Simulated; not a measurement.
Crystal: SbPd.

```xyz
4
Lattice="4.0753 0.0000 0.0000 -2.0377 3.5293 0.0000 0.0000 0.0000 5.5910" Properties=species:S:1:pos:R:3 pbc="T T T"
Sb    2.0377    1.1764    4.1932
Sb    0.0000    2.3529    1.3978
Pd    0.0000    0.0000    2.7955
Pd    0.0000    0.0000    0.0000
```

* Program: an electronic-structure code
* Task: relaxation of cell and atoms
* Functional: RPBE
* Potentials or basis: built-in PAW
* Cutoff: 420 eV (not typed: the program's choice for these potentials)
* k mesh: 8 × 8 × 5
* Occupations: fermi-dirac, width 0.05 eV
* Spin: no spin polarisation

At the start: volume 20.10 Å³/atom.

How do energy, volume and symmetry change on relaxing?

It ends after 7 steps and the volume is 21.69 Å³/atom (+7.9 %); space group P6_3/mmc (No. 194, to 0.05 Å).

The path:
| step | energy change (eV) | largest force (eV/Å) | volume (Å³) |
| --- | --- | --- | --- |
| 1 | 0.0000 | 0.0000 | 80.42 |
| 2 | -0.0665 | 0.0000 | 92.27 |
| 3 | -0.1557 | 0.0000 | 87.61 |
| 4 | -0.1582 | 0.0000 | 86.83 |
| 5 | -0.1602 | 0.0000 | 86.83 |
| 6 | -0.1602 | 0.0000 | 86.77 |
| 7 | -0.1602 | 0.0000 | 86.77 |

Final structure:
```cif
data_structure
_symmetry_space_group_name_H-M 'P 1'
_symmetry_Int_Tables_number 1
_cell_length_a 4.1825
_cell_length_b 4.1825
_cell_length_c 5.7277
_cell_angle_alpha 90.000
_cell_angle_beta 90.000
_cell_angle_gamma 120.000
_cell_volume 86.77
loop_
_atom_site_label
_atom_site_type_symbol
_atom_site_fract_x
_atom_site_fract_y
_atom_site_fract_z
_atom_site_occupancy
Sb1 Sb 0.66667 0.33333 0.75000 1
Sb2 Sb 0.33333 0.66667 0.25000 1
Pd1 Pd 0.00000 0.00000 0.50000 1
Pd2 Pd 0.00000 0.00000 0.00000 1
```

Caveat: the plane-wave basis is chosen anew once the cell has moved, so the energies of steps on either side of that aren't comparable; the PAW data sets come from PBE, with cores solved anew for the run's functional, which leaves a small shift of forces and pressure.

Run time: a run of the RPBE cell relaxation behind this (4 atoms in its input) took 64 s (wall time) on one thread of Intel Xeon at 2.3 GHz, with a peak memory of 0.46 GiB. Command: `dft run input.yaml --threads 1 --pin off --max-ram 3584MiB --backend cpu --events-out ev --progress --plain --runs-dir out`. The host was shared, so the time is rough. The program was a development build.
